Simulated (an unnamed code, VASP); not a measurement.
## Zn26S27 (V_Zn): VASP beside the unnamed code

One calculation is typed for both programs; each brings its own data sets. How far apart do they land? The cell is taken from a series of runs on this material, whose earlier steps may have relaxed, scaled, displaced or heated it; both programs get it as it stands.

Program: the unnamed code. Level of theory: plane waves, with VASP 6.6.1 beside it; r2SCAN. Results are calculated unless marked as measured.

### 1. Starting point

The cell holds 53 atoms: 26 Zn and 27 S. Cell: a = 11.092 Å, b = 11.092 Å, c = 11.092 Å, α = 60.0°, β = 60.0°, γ = 60.0°. It derives from ZnS (ZnS (F-43m)). Nearest the centre at fractional (0.667, 0.333, 0.667): S37 at 1.99 Å, S38 at 2.12 Å, S40 at 2.13 Å, S46 at 2.13 Å, Zn15 at 3.59 Å, Zn21 at 3.59 Å, Zn23 at 3.60 Å, Zn13 at 3.62 Å.

Coordinates:

```
Zn S
1.0
     0.00000    7.84292    7.84292
     7.84292    0.00000    7.84292
     7.84292    7.84292    0.00000
Zn S
26 27
Direct
  0.99948 0.00097 0.99837
  0.99904 0.00065 0.33309
  0.99612 0.00769 0.66332
  0.00065 0.33256 0.99936
  0.99593 0.33066 0.34041
  0.99777 0.33073 0.66323
  0.00024 0.66639 0.99904
  0.99960 0.66587 0.33335
  0.00059 0.66666 0.66524
  0.33475 0.00063 0.99781
  0.33362 0.99965 0.33235
  0.33416 0.00054 0.66456
  0.34166 0.33101 0.99465
  0.33402 0.33152 0.33313
  0.34810 0.32860 0.66096
  0.33476 0.66585 0.99832
  0.33438 0.66542 0.33310
  0.34159 0.66241 0.66335
  0.66475 0.00771 0.99464
  0.66521 0.00071 0.33303
  0.66231 0.01447 0.66077
  0.66455 0.33077 0.99659
  0.66191 0.32873 0.34695
  0.66660 0.66657 0.99927
  0.66481 0.66223 0.34030
  0.66471 0.66408 0.66318
  0.24951 0.25053 0.24831
  0.25060 0.25115 0.58376
  0.25132 0.25095 0.91448
  0.25052 0.58281 0.24928
  0.25127 0.58205 0.58346
  0.25075 0.58296 0.91538
  0.25016 0.91649 0.24895
  0.24967 0.91594 0.58317
  0.25044 0.91676 0.91566
  0.58471 0.25130 0.24943
  0.59405 0.26045 0.59288
  0.58940 0.25549 0.90060
  0.58470 0.58208 0.24995
  0.58933 0.56813 0.58808
  0.58497 0.58302 0.91547
  0.58443 0.91584 0.24826
  0.58483 0.91694 0.58365
  0.58499 0.91731 0.91428
  0.91546 0.25095 0.25005
  0.90173 0.25552 0.58815
  0.91681 0.25114 0.91555
  0.91680 0.58272 0.24951
  0.91692 0.58301 0.58356
  0.91735 0.58330 0.91600
  0.91640 0.91678 0.24929
  0.91574 0.91738 0.58345
  0.91680 0.91685 0.91537
```

### 2. The unnamed code: single point, r2SCAN

The unnamed code runs on its PAW soft_1 files.

With cell and atoms fixed, the geometry can't cause a difference; cores, projectors, grids and the points listed under the comparison can.

The input, input.yaml:

```yaml
crystal:
  checkpoint: "../q0_M2.relax.run"
  host: checkpoint
basis:
  ecutwfc: 500
  xc_grid: 2
hamiltonian:
  xc: r2scan
  pseudopotentials: { kind: paw, paw: { folder: soft_1 } }
kpoints:
  mp_grid: { grid: [2, 2, 2], shift: [0.5, 0.5, 0.5] }
magnetization:
  spin_polarized: true
  initial_magnetization: 2
  spin_locking: { lock_magnetization: hard }
scf:
  occupations: { method: fermi_dirac, width: 0.01 }
  max_iter: 60
output:
  forces: true
  eigenvalues: true
  charged_corrections:
    epsilon: 6.09
    static_epsilon: 9.21
    defect_position: [0.666667, 0.333333, 0.666667]
  eigenstates: { localisation: true }
  populations: true
  efg: {}
  band_densities: [{ bands: [v1, v1] }, { bands: [c1, c1] }]
  write_density: true
  write_potential: true
  volumetric_format: npy
checkpoint:
  read: "../q0_M2.relax.run"
  write: "../q0_M2.point.run"
  compress: false
  write_wavefunctions: false
  write_every: 100000
```

Run with:

```console
dft run input.yaml --threads 4 --pin off --max-ram 15073MiB --backend cpu --events-out ev --progress --plain --runs-dir out
```

Numbers of over 12 decimals in the logs are rounded to 6 here.

The program printed:

```text
Warning: This run holds its total moment fixed (magnetization.spin_locking.lock_magnetization: hard) and mixes its density by anderson or broyden (scf.mixing.algorithm, typed or taken by auto). Slabs with a fixed moment have converged under broyden above another state at the same moment, at the default mixing steps and at smaller ones, and under scf.lower_state_search: standard, light or off a state that such a mixer [...]
crystal.checkpoint: the structure is that of <dir>, a `relax` run, at its step 7: its result, under r2scan at a charge of 0 e; 53 atoms read, 0 with a starting moment; crystal.structure_sha256 for this input is
Engine: dft, aarch64-unknown-linux-gnu
Pseudopotentials: kind: paw
Pseudopotential: Zn, paw, valence charge 12, recommended cutoff 500 eV (meta_gga), soft_1/Zn.paw
Pseudopotential: S, paw, valence charge 6, recommended cutoff 500 eV (meta_gga), soft_1/S.paw
Functional definition: r2SCAN
  parameter k0 = 0.174
  parameter k1 = 0.065
  parameter a1 = 4.9479
  exchange = r2scan_x(k0 = k0, k1 = k1, a1 = a1)
  correlation = r2scan_c
Crystal: 53 atoms, lattice volume = 964.858 Å³
Basis set: ecut = 500 eV, 24357 PW (Γ), exchange–correlation on 162×162×162 points (8 copies of the dense FFT grid, shifted against one another)
Bands: 291, of which v1, the nominal top of the filled ones, is band 237 counted from 1 (236 counted from 0)
Symmetry: 1 space group operations
Space group: P1 (ITA 1), of the structure as read, at distance tolerance 9.9e-5 Å
Magnetic group: BNS 1.1 (UNI 1), of the structure as read, at distance tolerance 9.9e-5 Å
k-points: 4 of 8 (time reversal used)
Non-local potential: Zn, projectors of the file, l = 0: 2, l = 1: 2, l = 2: 3, l = 3: 1
Non-local potential: S, projectors of the file, l = 0: 2, l = 1: 2, l = 2: 1
PAW form: soft (Blöchl's): semilocal exchange-correlation on the pseudo side does not see the compensation charge
PAW frozen core: Zn, regenerated for the run's functional (the file was generated under x = pbe(κ = 0.804, μ = 0.219515), c = pbe(β = 0.066725))
PAW frozen core: S, regenerated for the run's functional (the file was generated under x = pbe(κ = 0.804, μ = 0.219515), c = pbe(β = 0.066725))
PAW one-centre angular grid: Zn, 590 points (default); XC on 160 Gauss nodes
PAW one-centre angular grid: S, 302 points (default); XC on 160 Gauss nodes
Initial density: read from a saved state, or passed on in memory by an earlier SCF of this step, an earlier step, the calling program or the single point that the run made first
Stability of the state it starts from, as read at its close in the collinear treatment: not read, because the mixer in use, unlike msr1, does not test its closes by its own steps (another_mixer); its run was given moments
Starting moments: Σ|m| = 2 μB on 53 of 53 sites; this step starts from the density that it was given
Initial wavefunctions: pseudopotential atomic-orbital guess — the wavefunctions supplied were not used: k-point sampling differs
Functional: x = r2scan, c = r2scan; τ floored in thin density (d = 2e-4 eV/Å³)
iter 1 solved again at ethr=6.42e-5 eV; its pass at ethr=3.10e-3 eV (dr2=3.04e-1 eV) is discarded
SCF iter   1: F=—  HF=-110971.245654 eV  |F-HF|=—  |Δ(HF+E_count)|=         —  Δρ=3.08e-3 (↑1.15e-3 ↓3.08e-3)  dr2=3.09e-1  dr2_τ=1.93e-3  dr2_m=2.17e-2  M=2.000 μB ∫|m|=2.197 μB  β_m=1.20  ethr=6.42e-5  ⟨swp⟩=12.2  Hψ=19488  notcnv=0  defer=33
preconditioner: auto → Resta (q_TF=auto, 2.424 Å⁻¹)  ε∞=6.1  [insulator: Δε(μ)=0.187 eV  Ē_g=11.537 eV  σ=0.010 eV  W_gap=1.00  n_scr=258 (ndim 8)  ℏωp=26.0 eV  f_vac=0.014  D(μ)=0.01/eV (n_scr^D=0)  ε∞_Penn≈6.1]
spin=Collinear: Resta preconditioning applied to the charge; magnetization (m = ρ↑ − ρ↓) channel mixes plain (no charge-response kernel on spin).
SCF iter   2: F=—  HF=-110971.246203 eV  |F-HF|=—  |Δ(HF+E_count)|=   5.49e-4  Δρ=1.41e-3 (↑1.19e-3 ↓1.41e-3)  dr2=1.82e-1  dr2_τ=1.06e-4  dr2_m=5.85e-4  M=2.000 μB ∫|m|=2.171 μB  β_m=1.20  ethr=6.42e-5  ⟨swp⟩=2.5  Hψ=4451  notcnv=0  defer=383  κ⁻¹=1.0e0(r=1)
SCF iter   3: F=—  HF=-110971.208826 eV  |F-HF|=—  |Δ(HF+E_count)|=   3.74e-2  Δρ=7.26e-4 (↑7.07e-4 ↓7.26e-4)  dr2=1.41e-2  dr2_τ=3.85e-4  dr2_m=2.22e-3  M=2.000 μB ∫|m|=2.158 μB  β_m=1.20  ethr=3.84e-5  ⟨swp⟩=4.5  Hψ=3843  notcnv=0  defer=384  κ⁻¹=9.0e-2(r=2)
[...]
k-point 2 ↑: bands = [... 233 lower, 5.9131, 5.9424, 6.1291, 6.2218, 6.3462, 10.3831, 10.9258, 10.9889, ... 50 higher]
  k-point 3 ↓: bands = [... 233 lower, 5.9940, 6.1145, 6.2336, 6.4036, 6.5529, 10.3997, 10.9600, 11.0157, ... 50 higher]
--- Löwdin populations: 53 sites ---
  site symbol       q [e]    m [muB]
     0     Zn     10.6561     0.0008
     1      S      7.0934     0.0834
     2     Zn     10.6569     0.0008
     3      S      7.0942     0.0762
     4     Zn     10.6583     0.0025
     5      S      7.1289     0.0333
     6     Zn     10.6532     0.0015
     7      S      7.1332     0.0192
     8     Zn     10.6582     0.0025
     9      S      7.1289     0.0333
    10     Zn     10.6576     0.0032
    11      S      7.1302     0.0283
    12     Zn     10.6532     0.0012
    13      S      7.1328     0.0183
    14     Zn     10.6561     0.0008
    15      S      7.0934     0.0834
    16     Zn     10.6532     0.0015
    17      S      7.1331     0.0192
    18     Zn     10.6568     0.0008
    19      S      7.0941     0.0763
    20     Zn     10.6557     0.0009
    21      S      6.9311     0.2420
    22     Zn     10.6562     0.0010
    23      S      6.9551     0.2632
[...]
45      S      7.1291     0.0292
    46      S      7.1278     0.0253
    47     Zn     10.6532     0.0015
    48      S      7.1331     0.0192
    49     Zn     10.6582     0.0025
    50      S      7.1289     0.0333
    51     Zn     10.6575     0.0032
    52      S      7.1302     0.0283
  spilling = 0.011265 (of n_electrons = 474.000000)
--- Band densities, each state counted as filled ---
  window                                       electrons  max residual (eV)  cut levels
  bands: [v1, v1]                    1.000000 + 1.000000             1.2e-4           2
  bands: [c1, c1]                    1.000000 + 1.000000             1.3e-4           2
```

The job ended after 6.1 min (4 threads of Arm Neoverse V2, shared host; peak memory 7.1 GiB).

The column dr2 measures how far the density is from self-consistency, as an energy; F and HF (Harris–Foulkes) agree once it is small.

### 3. VASP: single point, r2SCAN

The same cell, functional, mesh and smearing now go to VASP, with its own data sets.

Lines of VASP's logs that name or quote its potential files are left out.

The input, INCAR:

```
SYSTEM = Zn26S27
PREC = Accurate
ENCUT = 440
EDIFF = 1E-06
NELM = 200
ISMEAR = -1
SIGMA = 0.01
LREAL = Auto
ALGO = Normal
METAGGA = R2SCAN
LASPH = .TRUE.
NBANDS = 274
ISPIN = 2
MAGMOM = 0 0 0.01 0.01 0.01 0.01 0 0 0.01 0 0.01 0.01 0.01 0.01 0.01 0 0 0.01 0.01 0.01 0.01 0.01 0.01 0.01 0.01 0.01 0.05 0.05 0.02 0.01 0.02 0.02 0.01 0.05 0.01 0.05 0.15 0.16 0.02 0.16 0.02 0.05 0.05 0.02 0.02 0.16 0.02 0.02 0.02 0.02 0.01 0.02 0.02
LORBIT = 11
LWAVE = .FALSE.
LCHARG = .FALSE.
ISIF = 2
ISYM = 0
NUPDOWN = 2
GGA_COMPAT = .FALSE.
LMIXTAU = .TRUE.
```

The input, POSCAR:

```
Zn26S27
1.0
    0.0000000000      7.8429191667      7.8429191667
    7.8429191667      0.0000000000      7.8429191667
    7.8429191667      7.8429191667      0.0000000000
Zn S
26 27
Direct
    0.9994782414      0.0009681041      0.9983698467
    0.9990419294      0.0006475462      0.3330857499
    0.9961183274      0.0076919838      0.6633182726
    0.0006530305      0.3325581476      0.9993598017
    0.9959309558      0.3306591819      0.3404112542
    0.9977715280      0.3307315920      0.6632263459
    0.0002398283      0.6663921703      0.9990401438
    0.9995974048      0.6658747834      0.3333533487
    0.0005857001      0.6666573108      0.6652426211
    0.3347463411      0.0006328291      0.9978133904
    0.3336201781      0.9996468963      0.3323482521
    0.3341634618      0.0005365042      0.6645581588
    0.3416612804      0.3310123032      0.9946535051
    0.3340242712      0.3315210196      0.3331258932
    0.3481001976      0.3285974205      0.6609560409
    0.3347604869      0.6658532731      0.9983193153
    0.3343782404      0.6654223133      0.3331009028
    0.3415893756      0.6624082193      0.6633503941
    0.6647505132      0.0077107902      0.9946438800
    0.6652147950      0.0007060624      0.3330285095
    0.6623054545      0.0144717506      0.6607721875
    0.6645460237      0.3307707208      0.9965861908
    0.6619058368      0.3287345123      0.3469465375
    0.6666038204      0.6665707374      0.9992691689
    0.6648079669      0.6622321698      0.3403018287
    0.6647073690      0.6640753462      0.6631780116
    0.2495058186      0.2505281749      0.2483097150
    0.2506023386      0.2511525295      0.5837646956
    0.2513159788      0.2509486117      0.9144784858
    0.2505203624      0.5828050463      0.2492836160
    0.2512674615      0.5820489465      0.5834588402
    0.2507516556      0.5829642946      0.9153764621
    0.2501598787      0.9164920719      0.2489518717
    0.2496669912      0.9159416277      0.5831694774
    0.2504351768      0.9167628262      0.9156552497
    0.5847058427      0.2512973844      0.2494276101
    0.5940520083      0.2604521012      0.5928821906
    0.5894014400      0.2554941149      0.9006022977
    0.5847038097      0.5820774453      0.2499507064
    0.5893323048      0.5681340523      0.5880825106
    0.5849686451      0.5830199467      0.9154702970
    0.5844330160      0.9158386176      0.2482603403
    0.5848345454      0.9169424549      0.5836545963
    0.5849863541      0.9173083989      0.9142800548
    0.9154596400      0.2509537694      0.2500479758
    0.9017309887      0.2555159905      0.5881510021
    0.9168124146      0.2511419942      0.9155544755
    0.9167952032      0.5827185040      0.2495072355
    0.9169151033      0.5830064170      0.5835646151
    0.9173475179      0.5832956934      0.9159998597
    0.9163993405      0.9167793172      0.2492890517
    0.9157355262      0.9173773747      0.5834497189
    0.9168003287      0.9168534362      0.9153656383
```

The input, KPOINTS:

```
Points of the shifted mesh
8
Reciprocal
 0.2500000000  0.2500000000  0.2500000000 1
 0.2500000000  0.2500000000  0.7500000000 1
 0.2500000000  0.7500000000  0.2500000000 1
 0.2500000000  0.7500000000  0.7500000000 1
 0.7500000000  0.2500000000  0.2500000000 1
 0.7500000000  0.2500000000  0.7500000000 1
 0.7500000000  0.7500000000  0.2500000000 1
 0.7500000000  0.7500000000  0.7500000000 1
```

PAW data sets: Zn and S (PBE family, release 64).

Run with:

```console
export OMP_NUM_THREADS=3
mpirun -np 1 vasp_std
```

The program printed:

```text
[banner, memory and clock lines left out]
running    1 mpi-ranks, on    1 nodes
[...]
Offloading initialized ...    1 GPUs detected
[...]
|                                                                             |
|               ----> ADVICE to this user running VASP <----                  |
|                                                                             |
|     You enforced a specific xc type in the INCAR file but a different       |
|     [... a line on the potential file left out ...]
|     I HOPE YOU KNOW WHAT YOU ARE DOING!                                     |
|                                                                             |

 LDA part: xc-table for (None), standard interpolation
 POSCAR, INCAR and KPOINTS ok, starting setup
[...]
entering main loop
       N       E                     dE             d eps       ncg     rms          rms(c)
DAV:   1     0.444677820369E+04    0.44468E+04   -0.18986E+05  8768   0.196E+03
DAV:   2     0.413446964344E+03   -0.40333E+04   -0.39209E+04  8768   0.517E+02
DAV:   3    -0.487474293802E+03   -0.90092E+03   -0.86350E+03  9268   0.206E+02
DAV:   4    -0.572365451292E+03   -0.84891E+02   -0.83874E+02  9840   0.651E+01
[...]
DAV:  20    -0.494148590762E+03    0.42705E-05   -0.90446E-06 10576   0.218E-02    0.100E-02
DAV:  21    -0.494148592568E+03   -0.18056E-05   -0.12238E-05 10864   0.238E-02    0.922E-03
DAV:  22    -0.494148592925E+03   -0.35703E-06   -0.34258E-06  6384   0.989E-03
   1 F= -.49414859E+03 E0= -.49414857E+03  d E =-.394345E-04  mag=     2.0000
```

Hardware: 1 × NVIDIA H100 80GB HBM3 (shared with other runs) with 1 MPI rank × 3 threads of AMD EPYC 7R13 (Zen 3), shared host.

Parts of OUTCAR (step 3):

```text
  FREE ENERGIE OF THE ION-ELECTRON SYSTEM (eV)
  ---------------------------------------------------
  free  energy   TOTEN  =      -494.1485929245 eV

  energy  without entropy=     -494.1485534900  energy(sigma->0) =     -494.14857321

 magnetization (x)
# of ion       s       p       d       tot
------------------------------------------
    1       -0.001  -0.000   0.004   0.003
    2       -0.001  -0.000   0.004   0.003
    3       -0.003   0.001   0.014   0.012
    4       -0.001   0.002   0.005   0.007
    5       -0.003   0.001   0.014   0.012
    6       -0.002   0.002   0.014   0.014
    7       -0.001   0.001   0.005   0.005
    8       -0.001  -0.000   0.004   0.003
    9       -0.001   0.002   0.005   0.007
   10       -0.001  -0.000   0.004   0.003
   11       -0.002  -0.002   0.007   0.003
   12       -0.002  -0.002   0.007   0.004
   13       -0.003   0.001   0.014   0.012
[...]
--------------------------------------------------
tot          0.017   1.256   0.239   1.511

[... 1 further part left out ...]
```

The run ends at a pressure of 6.80 GPa, with forces up to 0.24 eV/Å.

### 4. Side by side

Known differences besides the potentials themselves: VASP starts from the moments at which the unnamed code ended; VASP keeps PBE cores, the unnamed code makes them for the functional; the cutoff is 500 eV in the unnamed code and 440 eV in VASP (PREC = Accurate, projectors in real space); site moments are counted in spheres of each program's own size. Total energies have different zeros and are not compared.

Compared:

```tsv
quantity	unnamed code	VASP	difference
total moment, fixed by the input (μB)	2.00	2.00	0.00
moment on S38 (μB)	0.16	0.17	-0.01
moment on S46 (μB)	0.16	0.17	-0.01
moment on S40 (μB)	0.16	0.17	-0.01
moment on S37 (μB)	0.15	0.16	-0.01
moment on S27 (μB)	0.05	0.06	0.00
moment on S42 (μB)	0.05	0.06	0.00
moment on S34 (μB)	0.05	0.06	0.00
moment on S28 (μB)	0.05	0.05	0.00
```

Forces on 10 of the 53 atoms, those with the largest forces and the largest differences (eV/Å; atoms numbered as in POSCAR):

```tsv
atom	unnamed code x, y, z	VASP x, y, z
Zn1	0.003, 0.017, 0.004	0.017, 0.034, -0.009
Zn6	0.120, 0.028, 0.024	0.110, 0.040, 0.038
Zn8	0.003, 0.004, 0.016	0.029, -0.009, 0.022
Zn11	0.029, 0.025, 0.029	0.004, 0.019, 0.020
Zn15	0.223, -0.023, -0.026	0.231, -0.024, -0.020
Zn21	-0.021, 0.221, -0.024	-0.011, 0.233, -0.037
Zn23	-0.031, -0.020, 0.220	-0.014, -0.026, 0.225
S38	-0.089, -0.088, 0.006	-0.096, -0.097, 0.010
S40	-0.091, 0.005, -0.087	-0.097, 0.010, -0.096
S46	0.001, -0.087, -0.093	0.007, -0.096, -0.102
```

The forces differ by 8.4 meV/Å r.m.s., which is 15.9 % of the r.m.s. force of 0.053 eV/Å (both taken over all components).

### 5. Outcome

```yaml
r_m_s_force_difference_single_point_r2scan: 8.4 meV/Å
```

What this shows: The r.m.s. force difference is 8.4 meV/Å (single point, r2SCAN), within the 12 meV/Å picked in this series as the mark of a large difference. How closely two codes agree says nothing of how well the functional describes the real material.

[Lines on the potential files, build, host, timing and source positions are cut from VASP's logs without a mark.]

[Logs are printed without paths, hosts, clocks, repeated set-up lines and the standing remarks that a program may print on its own settings, such as how far it seeks lower states.]

[Hosts, paths, dates, database ids (printed as entryN), source tags and the programs' standing remarks are cut or masked in the printed files.]

[VASP runs that did not converge can be left out without a line of their own.]
